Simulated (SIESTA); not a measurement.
InP:

```
In P
1.0
     4.16811    0.00000    0.00000
    -2.08406    3.60969    0.00000
     0.00000    0.00000    6.83999
In P
2 2
Direct
  0.33333 0.66667 0.00020
  0.66667 0.33333 0.50020
  0.33333 0.66667 0.37480
  0.66667 0.33333 0.87480
```

Measurements of this composition are mostly on another form, of space group No. 216.

Base run:

* Program: SIESTA 5.4.2
* Functional: BLYP
* Potentials or basis: PseudoDojo 0.4 standard (PBE files)
* Basis: DZP (energy shift 0.003 Ry; two zetas on semicore shells)
* Grid cutoff: 500 Ry
* Energy shift: 0.003 Ry
* k mesh: 7 × 7 × 4
* Occupations: fermi-dirac, width 0.05 eV
* Spin: no spin polarisation

Its results: band gap on the k mesh 0.64 eV, direct; pressure 5.4 GPa; largest force 0.018 eV/Å.

**Question.** The run is repeated on the same cell with these changes: functional from BLYP to vdW-DF-cx. What comes out?

**Answer.** Band gap on the k mesh 0.64 eV, direct; pressure 0.4 GPa; largest force 0.014 eV/Å.

Caveats: the potentials were made for another functional, which shifts forces and pressure; spin-orbit coupling is left out, which moves the levels of the heavy elements; the basis of atomic orbitals isn't converged, which shifts pressures, moduli and gaps.

Wall-clock times with 4 atoms in the input: BLYP band structure, 51 s; vdW-DF-cx band structure, 71 s. They ran on one thread of Arm Neoverse V2. Launch command: `siesta < InP.fdf > InP.out 2>&1`. The times give a sense of scale, and aren't a controlled comparison. The hosts were shared, so the times are rough.
